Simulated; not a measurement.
Input and command of a calculation (plane waves; scalar-relativistic PAW potentials unless the input names others):

```yaml
crystal:
  lattice:
    - [2.5180184915, 0.0, 0.0]
    - [-1.2590092457, 2.1806679808, 0.0]
    - [0.0, 0.0, 8.3045881819]
  atoms:
    - { symbol: C, position: [-0.044677988, -0.044677988, 0.0929681641] }
    - { symbol: C, position: [0.0, 0.0, 0.5929681641] }
    - { symbol: C, position: [0.0, 0.0, 0.4070318359] }
    - { symbol: C, position: [0.0, 0.0, 0.9070318359] }
    - { symbol: C, position: [0.3333333333, 0.6666666667, 0.1555285626] }
    - { symbol: C, position: [0.6666666667, 0.3333333333, 0.6555285626] }
    - { symbol: C, position: [0.3333333333, 0.6666666667, 0.3444714374] }
    - { symbol: C, position: [0.6666666667, 0.3333333333, 0.8444714374] }
basis:
  ecutwfc: 420
kpoints:
  mp_grid: { grid: [12, 12, 4] }
hamiltonian:
  xc: pbe
scf:
  max_iter: 80
output:
  forces: true
  eigenvalues: true
  stress: true
```

```bash
dft run input.yaml --threads 2 --pin off --max-ram 5120MiB --backend cpu --events-out ev --progress --plain --runs-dir out
```

Problem. What will the program do with this input?

Solution. The program refuses it, because of no occupation method (scf.occupations: {"method": "gaussian", "width": 0.05} → not typed). With the sound run's settings it is accepted.

Abridged log:
```
Error: YAML parse error: `scf.occupations.method` is required: fixed only where the cell keeps a band gap throughout the run, explicit beside scf.occupations.values (under evaluate: without them), else a smearing such as fermi_dirac (scf.occupations.width is optional; its entry in the input reference gives the default)
```